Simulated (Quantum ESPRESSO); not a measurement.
# ScGa3 (Pm-3m) in Quantum ESPRESSO: further runs

One crystal, ScGa3, is run at these levels: LDA; tasks: single point, equation of state.

Program: Quantum ESPRESSO 7.5. These are calculated values, not measurements. Logs are shortened: lines on timing, memory, paths and dates and some standing lists are left out, and cuts for length are marked.

## (1) The structure

Symmetry: Pm-3m, No. 221, cubic system. The conventional cell has a = 4.095 Å, b = 4.095 Å, c = 4.095 Å, α = 90.00°, β = 90.00°, γ = 90.00°. Around Ga (site symmetry 4/mmm) lie 8 Ga at 2.90 Å and 4 Sc at 2.90 Å. Sc (site symmetry m-3m) has 12 Ga at 2.90 Å as nearest neighbours.

## (2) Single point, LDA, 16.14 Å³/atom

The input, pw.in:

```
&CONTROL
  calculation = 'scf'
  prefix = 'pwscf'
  outdir = './tmp'
  pseudo_dir = './pseudo'
  tprnfor = .true.
  tstress = .true.
  disk_io = 'nowf'
/
&SYSTEM
  ibrav = 0
  nat = 4
  ntyp = 2
  ecutwfc = 80
  nbnd = 34
  occupations = 'smearing'
  smearing = 'fd'
  degauss = 0.00367493
/
&ELECTRONS
  conv_thr = 8d-10
  electron_maxstep = 120
  mixing_beta = 0.5
/
ATOMIC_SPECIES
Ga    69.7230 Ga.upf
Sc    44.9559 Sc.upf
CELL_PARAMETERS angstrom
   4.0114051152    0.0000000000    0.0000000000
   0.0000000000    4.0114051152    0.0000000000
   0.0000000000    0.0000000000    4.0114051152
ATOMIC_POSITIONS crystal
Ga     0.5000000000    0.5000000000    0.0000000000
Ga     0.5000000000    0.0000000000    0.5000000000
Ga     0.0000000000    0.5000000000    0.5000000000
Sc     0.0000000000    0.0000000000    0.0000000000
K_POINTS automatic
7 7 7 0 0 0
```

Potentials or basis: PseudoDojo 0.4.1 SR LDA standard.

Launch:

```bash
> OMP_NUM_THREADS=1 pw.x -in pw.in > pw.out
```

pw.out:

```text
This program is part of the open-source Quantum ESPRESSO suite
     for quantum simulation of materials; please cite
         "P. Giannozzi et al., J. Phys.:Condens. Matter 21 395502 (2009);
         "P. Giannozzi et al., J. Phys.:Condens. Matter 29 465901 (2017);
         "P. Giannozzi et al., J. Chem. Phys. 152 154105 (2020);
     in publications or presentations arising from this work. More details at

     Message from routine setup:
     using ibrav=0 with symmetry is DISCOURAGED, use correct ibrav instead

     G-vector sticks info
     --------------------
     sticks:   dense  smooth     PW     G-vecs:    dense   smooth      PW
     Sum        1465    1465    421                42115    42115    6451

     Using Slab Decomposition

     bravais-lattice index     =            0
     lattice parameter (alat)  =       7.5805  a.u.
     unit-cell volume          =     435.5983 (a.u.)^3
     number of atoms/cell      =            4
     number of atomic types    =            2
     number of electrons       =        50.00
     number of Kohn-Sham states=           34
     kinetic-energy cutoff     =      80.0000  Ry
     charge density cutoff     =     320.0000  Ry
     scf convergence threshold =      8.0E-10
     mixing beta               =       0.5000
     number of iterations used =            8  plain     mixing
     Exchange-correlation= SLA  PW   NOGX NOGC
                           (   1   4   0   0   0   0   0)

     celldm(1)=   7.580457  celldm(2)=   0.000000  celldm(3)=   0.000000
     celldm(4)=   0.000000  celldm(5)=   0.000000  celldm(6)=   0.000000

     crystal axes: (cart. coord. in units of alat)
               a(1) = (   1.000000   0.000000   0.000000 )
               a(2) = (   0.000000   1.000000   0.000000 )
               a(3) = (   0.000000   0.000000   1.000000 )

     reciprocal axes: (cart. coord. in units 2 pi/alat)
               b(1) = (  1.000000  0.000000  0.000000 )
               b(2) = (  0.000000  1.000000  0.000000 )
               b(3) = (  0.000000  0.000000  1.000000 )

     PseudoPot. # 1 for Ga read from file:
     Ga.upf
     Pseudo is Norm-conserving + core correction, Zval = 13.0
     Generated using ONCVPSP code by D. R. Hamann
     Using radial grid of 1858 points,  6 beta functions with:
                l(1) =   0
                l(2) =   0
                l(3) =   1
                l(4) =   1
                l(5) =   2
                l(6) =   2

     PseudoPot. # 2 for Sc read from file:
     Sc.upf
     Pseudo is Norm-conserving + core correction, Zval = 11.0
     Generated using ONCVPSP code by D. R. Hamann
     Using radial grid of 1622 points,  6 beta functions with:
                l(1) =   0
                l(2) =   0
                l(3) =   1
                l(4) =   1
                l(5) =   2
                l(6) =   2

     atomic species   valence    mass     pseudopotential
     Ga               13.00    69.72300     Ga( 1.00)
     Sc               11.00    44.95590     Sc( 1.00)

     48 Sym. Ops., with inversion, found

   Cartesian axes

     site n.     atom                  positions (alat units)
         1        Ga     tau(   1) = (   0.5000000   0.5000000   0.0000000  )
         2        Ga     tau(   2) = (   0.5000000   0.0000000   0.5000000  )
         3        Ga     tau(   3) = (   0.0000000   0.5000000   0.5000000  )
         4        Sc     tau(   4) = (   0.0000000   0.0000000   0.0000000  )

     number of k points=    20  Fermi-Dirac smearing, width (Ry)=  0.0037
                       cart. coord. in units 2pi/alat
        k(    1) = (   0.0000000   0.0000000   0.0000000), wk =   0.0058309
        k(    2) = (   0.0000000   0.0000000   0.1428571), wk =   0.0349854
        k(    3) = (   0.0000000   0.0000000   0.2857143), wk =   0.0349854
        k(    4) = (   0.0000000   0.0000000   0.4285714), wk =   0.0349854
        k(    5) = (   0.0000000   0.1428571   0.1428571), wk =   0.0699708
        k(    6) = (   0.0000000   0.1428571   0.2857143), wk =   0.1399417
[... 12 lines left out ...]
        k(   19) = (   0.2857143   0.4285714   0.4285714), wk =   0.1399417
        k(   20) = (   0.4285714   0.4285714   0.4285714), wk =   0.0466472

     Dense  grid:    42115 G-vectors     FFT dimensions: (  45,  45,  45)

     Initial potential from superposition of free atoms

     starting charge      49.9915, renormalised to      50.0000
     Starting wfcs are   37 randomized atomic wfcs

     Self-consistent Calculation

     iteration #  1     ecut=    80.00 Ry     beta= 0.50
     Davidson diagonalization with overlap
     ethr =  1.00E-02,  avg # of iterations =  4.3

     Threshold (ethr) on eigenvalues was too large:
     Diagonalizing with lowered threshold

     Davidson diagonalization with overlap
     ethr =  1.79E-04,  avg # of iterations =  3.1

     total energy              =    -555.05404893 Ry
     estimated scf accuracy    <       0.09367336 Ry

     iteration #  2     ecut=    80.00 Ry     beta= 0.50
     Davidson diagonalization with overlap
     ethr =  1.87E-04,  avg # of iterations =  2.5

     total energy              =    -555.06923702 Ry
     estimated scf accuracy    <       0.05170837 Ry

     iteration #  3     ecut=    80.00 Ry     beta= 0.50
     Davidson diagonalization with overlap
     ethr =  1.03E-04,  avg # of iterations =  2.0

     total energy              =    -555.08007149 Ry
     estimated scf accuracy    <       0.00359038 Ry

     iteration #  4     ecut=    80.00 Ry     beta= 0.50
     Davidson diagonalization with overlap
     ethr =  7.18E-06,  avg # of iterations =  3.5

     total energy              =    -555.08055823 Ry
     estimated scf accuracy    <       0.00020228 Ry

     iteration #  5     ecut=    80.00 Ry     beta= 0.50
     Davidson diagonalization with overlap
     ethr =  4.05E-07,  avg # of iterations =  2.8

     total energy              =    -555.08057121 Ry
     estimated scf accuracy    <       0.00000093 Ry

     iteration #  6     ecut=    80.00 Ry     beta= 0.50
     Davidson diagonalization with overlap
     ethr =  1.85E-09,  avg # of iterations =  4.6

     total energy              =    -555.08057221 Ry
     estimated scf accuracy    <       0.00000018 Ry

     iteration #  7     ecut=    80.00 Ry     beta= 0.50
     Davidson diagonalization with overlap
     ethr =  3.62E-10,  avg # of iterations =  2.6

     total energy              =    -555.08057220 Ry
     estimated scf accuracy    <       0.00000014 Ry

     iteration #  8     ecut=    80.00 Ry     beta= 0.50
     Davidson diagonalization with overlap
     ethr =  2.84E-10,  avg # of iterations =  2.0

     total energy              =    -555.08057222 Ry
     estimated scf accuracy    <          1.3E-09 Ry

     iteration #  9     ecut=    80.00 Ry     beta= 0.50
     Davidson diagonalization with overlap
     ethr =  2.55E-12,  avg # of iterations =  3.0

     End of self-consistent calculation

          k = 0.0000 0.0000 0.0000 (  5257 PWs)   bands (ev):

   -35.1574 -14.1336 -14.1336 -14.1336  -1.8430  -1.8149  -1.8149  -1.8149
    -1.6793  -1.6793  -1.5204  -1.5204  -1.5204  -1.4262  -1.4262  -1.3117
    -1.2826  -1.2826  -1.2826   2.0987  10.2266  10.2266  11.4174  11.4174
    11.4174  15.2772  15.2772  15.2772  16.7328  17.2476  17.2476  18.6018
    18.6018  18.6018

          k = 0.0000 0.0000 0.1429 (  5269 PWs)   bands (ev):

   -35.1570 -14.1422 -14.1334 -14.1334  -1.8227  -1.8086  -1.7927  -1.7927
    -1.6719  -1.6607  -1.5263  -1.5182  -1.5182  -1.4398  -1.4257  -1.3242
    -1.3109  -1.3109  -1.2826   2.2978   8.8433  10.3883  11.4751  11.4751
    12.4860  15.1196  15.1196  15.2969  16.0052  17.0700  17.8085  18.8460
    18.8460  19.5363

          k = 0.0000 0.0000 0.2857 (  5242 PWs)   bands (ev):

   -35.1562 -14.1616 -14.1329 -14.1329  -1.7933  -1.7701  -1.7295  -1.7295
    -1.6537  -1.6121  -1.5406  -1.5147  -1.5147  -1.4796  -1.4257  -1.3859
    -1.3859  -1.3583  -1.2826   2.8840   7.0246  10.8771  11.5917  11.5917
    13.7235  14.3345  14.9526  14.9526  15.3423  17.1106  18.5235  18.5235
    18.9981  20.3395

          k = 0.0000 0.0000 0.4286 (  5266 PWs)   bands (ev):

   -35.1555 -14.1771 -14.1325 -14.1325  -1.7796  -1.7158  -1.6399  -1.6399
    -1.6311  -1.5578  -1.5535  -1.5324  -1.5314  -1.5314  -1.4656  -1.4656
    -1.4322  -1.3942  -1.2825   3.7734   5.4741  11.6661  11.6661  11.6981
    12.8705  15.0068  15.0068  15.0068  15.3798  16.5422  17.7524  17.7524
    18.0486  20.6631

          k = 0.0000 0.1429 0.1429 (  5257 PWs)   bands (ev):

   -35.1567 -14.1428 -14.1408 -14.1331  -1.8071  -1.7940  -1.7794  -1.7715
    -1.6594  -1.6465  -1.5372  -1.5177  -1.5105  -1.4459  -1.4323  -1.3540
    -1.3207  -1.3180  -1.3008   2.4951   8.7635   9.3160  11.5535  11.7925
    13.3380  14.4346  14.6332  15.7225  16.3565  16.9249  17.8421  19.1347
    19.2519  19.4152

          k = 0.0000 0.1429 0.2857 (  5262 PWs)   bands (ev):

   -35.1559 -14.1607 -14.1407 -14.1326  -1.7759  -1.7626  -1.7210  -1.7153
    -1.6405  -1.5989  -1.5542  -1.5173  -1.5030  -1.4826  -1.4347  -1.4188
    -1.3895  -1.3498  -1.3063   3.0746   7.1875   9.4999  11.7198  12.1128
    13.5091  14.2458  14.4690  15.5075  16.0943  17.2885  17.5923  18.6086
    19.7588  20.4607
[... 83 lines left out ...]
   -35.1541 -14.1582 -14.1537 -14.1537  -1.7575  -1.6904  -1.6904  -1.6423
    -1.6148  -1.5893  -1.5893  -1.5090  -1.5020  -1.5020  -1.4616  -1.4616
    -1.4229  -1.4229  -1.3058   4.3576   7.9520   7.9520   9.4523  11.7872
    11.7872  13.7916  15.8932  15.8932  16.4971  17.0113  17.0113  19.9060
    19.9060  21.0924

          k = 0.2857 0.2857 0.4286 (  5256 PWs)   bands (ev):

   -35.1535 -14.1680 -14.1548 -14.1519  -1.7363  -1.6852  -1.6633  -1.6596
    -1.6345  -1.6126  -1.5703  -1.5392  -1.4994  -1.4987  -1.4769  -1.4614
    -1.4222  -1.3855  -1.3189   5.1473   6.8428   8.3361  10.0029  10.9294
    11.3224  12.9820  15.8788  16.1767  16.5959  16.7876  17.7009  19.3526
    19.9367  21.4085

          k = 0.2857 0.4286 0.4286 (  5252 PWs)   bands (ev):

   -35.1529 -14.1658 -14.1651 -14.1515  -1.7238  -1.6930  -1.6902  -1.6828
    -1.6368  -1.6233  -1.5847  -1.5348  -1.4948  -1.4927  -1.4836  -1.4726
    -1.3750  -1.3595  -1.3258   5.9144   7.3086   7.5094   9.9708  10.3631
    11.3315  11.7862  16.0068  16.0247  16.9779  17.2821  17.3418  18.1773
    21.0597  22.2168

          k = 0.4286 0.4286 0.4286 (  5286 PWs)   bands (ev):

   -35.1524 -14.1635 -14.1626 -14.1626  -1.7324  -1.7210  -1.7135  -1.7135
    -1.6365  -1.6365  -1.6202  -1.5098  -1.4912  -1.4912  -1.4759  -1.4759
    -1.3307  -1.3307  -1.3117   6.7215   7.6620   7.6620   9.3182  10.4966
    10.4966  10.6013  16.1227  16.1227  16.4502  17.3370  17.3370  17.5495
    23.4186  23.4186

     the Fermi energy is    13.4361 ev

!    total energy              =    -555.08057222 Ry
     estimated scf accuracy    <          7.1E-11 Ry
     smearing contrib. (-TS)   =      -0.00163468 Ry
     internal energy E=F+TS    =    -555.07893754 Ry

     The total energy is F=E-TS. E is the sum of the following terms:
     one-electron contribution =    -163.28455529 Ry
     hartree contribution      =     126.89946817 Ry
     xc contribution           =    -139.78488649 Ry
     ewald contribution        =    -378.90896393 Ry

     convergence has been achieved in   9 iterations

     Forces acting on atoms (cartesian axes, Ry/au):

     atom    1 type  1   force =     0.00000000    0.00000000    0.00000000
     atom    2 type  1   force =     0.00000000    0.00000000    0.00000000
     atom    3 type  1   force =     0.00000000    0.00000000    0.00000000
     atom    4 type  2   force =     0.00000000    0.00000000    0.00000000

     Total force =     0.000000     Total SCF correction =     0.000000

     Computing stress (Cartesian axis) and pressure

          total   stress  (Ry/bohr**3)                   (kbar)     P=      -13.00
  -0.00008840   0.00000000   0.00000000          -13.00        0.00        0.00
   0.00000000  -0.00008840   0.00000000            0.00      -13.00        0.00
   0.00000000   0.00000000  -0.00008840            0.00        0.00      -13.00

=------------------------------------------------------------------------------=
   JOB DONE.
=------------------------------------------------------------------------------=
```

It took 41 s on 1 thread of AMD EPYC 7B13 (Zen 3), shared host; peak memory 0.13 GiB.

What came out:

| Item | Value |
| --- | --- |
| Free energy | -7552.2559 eV |
| Pressure | -1.3 GPa |
| Band gap on the k mesh | none (metal or under the smearing width) |

## (3) Single point, LDA, 16.48 Å³/atom

pw.in, as its differences from that of step 2:

```diff
@@ -28,5 +28,5 @@
 CELL_PARAMETERS angstrom
-   4.0114051152    0.0000000000    0.0000000000
-   0.0000000000    4.0114051152    0.0000000000
-   0.0000000000    0.0000000000    4.0114051152
+   4.0396553778    0.0000000000    0.0000000000
+   0.0000000000    4.0396553778    0.0000000000
+   0.0000000000    0.0000000000    4.0396553778
 ATOMIC_POSITIONS crystal
```

Potentials or basis: PseudoDojo 0.4.1 SR LDA standard.

Launch:

```bash
> OMP_NUM_THREADS=1 pw.x -in pw.in > pw.out
```

Wall time 38 s (1 thread of AMD EPYC 7B13 (Zen 3), shared host); peak memory 0.13 GiB.

It converged, with:

```yaml
Free_energy: -7552.2383 eV
Pressure: -2.9 GPa
Band_gap_on_the_k_mesh: none (metal or under the smearing width)
```

## (4) Single point, LDA, 16.82 Å³/atom

pw.in, as its differences from that of step 3:

```diff
@@ -28,5 +28,5 @@
 CELL_PARAMETERS angstrom
-   4.0396553778    0.0000000000    0.0000000000
-   0.0000000000    4.0396553778    0.0000000000
-   0.0000000000    0.0000000000    4.0396553778
+   4.0675159504    0.0000000000    0.0000000000
+   0.0000000000    4.0675159504    0.0000000000
+   0.0000000000    0.0000000000    4.0675159504
 ATOMIC_POSITIONS crystal
```

Launch:

```bash
> OMP_NUM_THREADS=1 pw.x -in pw.in > pw.out
```

Run time: 38 s. Hardware: 1 thread of AMD EPYC 7B13 (Zen 3), shared host; peak memory 0.13 GiB.

It converged, with:

| Property | Result |
| --- | --- |
| Free energy | -7552.2078 eV |
| Pressure | -4.3 GPa |
| Band gap on the k mesh | none (metal or under the smearing width) |

## (5) Single point, LDA, 17.17 Å³/atom

pw.in, as its differences from that of step 4:

```diff
@@ -28,5 +28,5 @@
 CELL_PARAMETERS angstrom
-   4.0675159504    0.0000000000    0.0000000000
-   0.0000000000    4.0675159504    0.0000000000
-   0.0000000000    0.0000000000    4.0675159504
+   4.0950000000    0.0000000000    0.0000000000
+   0.0000000000    4.0950000000    0.0000000000
+   0.0000000000    0.0000000000    4.0950000000
 ATOMIC_POSITIONS crystal
```

Launch:

```bash
> OMP_NUM_THREADS=1 pw.x -in pw.in > pw.out
```

It took 41 s on 1 thread of AMD EPYC 7B13 (Zen 3), shared host; peak memory 0.14 GiB.

The run converged. Its results:

```
Free energy            : -7552.1663 eV
Pressure               : -5.5 GPa
Band gap on the k mesh : none (metal or under the smearing width)
```

## (6) Single point, LDA, 17.51 Å³/atom

pw.in, as its differences from that of step 5:

```diff
@@ -28,5 +28,5 @@
 CELL_PARAMETERS angstrom
-   4.0950000000    0.0000000000    0.0000000000
-   0.0000000000    4.0950000000    0.0000000000
-   0.0000000000    0.0000000000    4.0950000000
+   4.1221199956    0.0000000000    0.0000000000
+   0.0000000000    4.1221199956    0.0000000000
+   0.0000000000    0.0000000000    4.1221199956
 ATOMIC_POSITIONS crystal
```

Potentials or basis: PseudoDojo 0.4.1 SR LDA standard.

Launch:

```bash
> OMP_NUM_THREADS=1 pw.x -in pw.in > pw.out
```

Wall time 40 s (1 thread of AMD EPYC 7B13 (Zen 3), shared host); peak memory 0.14 GiB.

The run converged. Its results:

```yaml
Free_energy: -7552.1149 eV
Pressure: -6.6 GPa
Band_gap_on_the_k_mesh: none (metal or under the smearing width)
```

## (7) Single point, LDA, 17.85 Å³/atom

pw.in, as its differences from that of step 6:

```diff
@@ -28,5 +28,5 @@
 CELL_PARAMETERS angstrom
-   4.1221199956    0.0000000000    0.0000000000
-   0.0000000000    4.1221199956    0.0000000000
-   0.0000000000    0.0000000000    4.1221199956
+   4.1488877586    0.0000000000    0.0000000000
+   0.0000000000    4.1488877586    0.0000000000
+   0.0000000000    0.0000000000    4.1488877586
 ATOMIC_POSITIONS crystal
```

Launch:

```bash
> OMP_NUM_THREADS=1 pw.x -in pw.in > pw.out
```

Wall time 40 s (1 thread of AMD EPYC 7B13 (Zen 3), shared host); peak memory 0.14 GiB.

The run converged. Its results:

```
Free energy            : -7552.0545 eV
Pressure               : -7.6 GPa
Band gap on the k mesh : none (metal or under the smearing width)
```

## (8) Single point, LDA, 18.20 Å³/atom

pw.in, as its differences from that of step 7:

```diff
@@ -28,5 +28,5 @@
 CELL_PARAMETERS angstrom
-   4.1488877586    0.0000000000    0.0000000000
-   0.0000000000    4.1488877586    0.0000000000
-   0.0000000000    0.0000000000    4.1488877586
+   4.1753145078    0.0000000000    0.0000000000
+   0.0000000000    4.1753145078    0.0000000000
+   0.0000000000    0.0000000000    4.1753145078
 ATOMIC_POSITIONS crystal
```

Launch:

```bash
> OMP_NUM_THREADS=1 pw.x -in pw.in > pw.out
```

Wall time 42 s (1 thread of AMD EPYC 7B13 (Zen 3), shared host); peak memory 0.14 GiB.

Results (log left out):

```
Free energy            : -7551.9857 eV
Pressure               : -8.5 GPa
Band gap on the k mesh : none (metal or under the smearing width)
```

## (9) Equation of state, LDA

Potentials or basis: PseudoDojo 0.4.1 SR LDA standard.

No new run: the results of the series are fitted here.

What came out:

```yaml
Equilibrium_volume: "15.87 Å³/atom (rough: see the caveat)"
Bulk_modulus: 81 GPa (rough)
```

Energy against volume, from the lowest point:
```
volume (Å³/atom)  energy (meV/atom)
          16.137               0.00
          16.481               4.42
          16.824              12.03
          17.167              22.40
          17.511              35.25
          17.854              50.36
          18.197              67.56
```

Caveat: the minimum lies near or beyond the end of the volumes run.
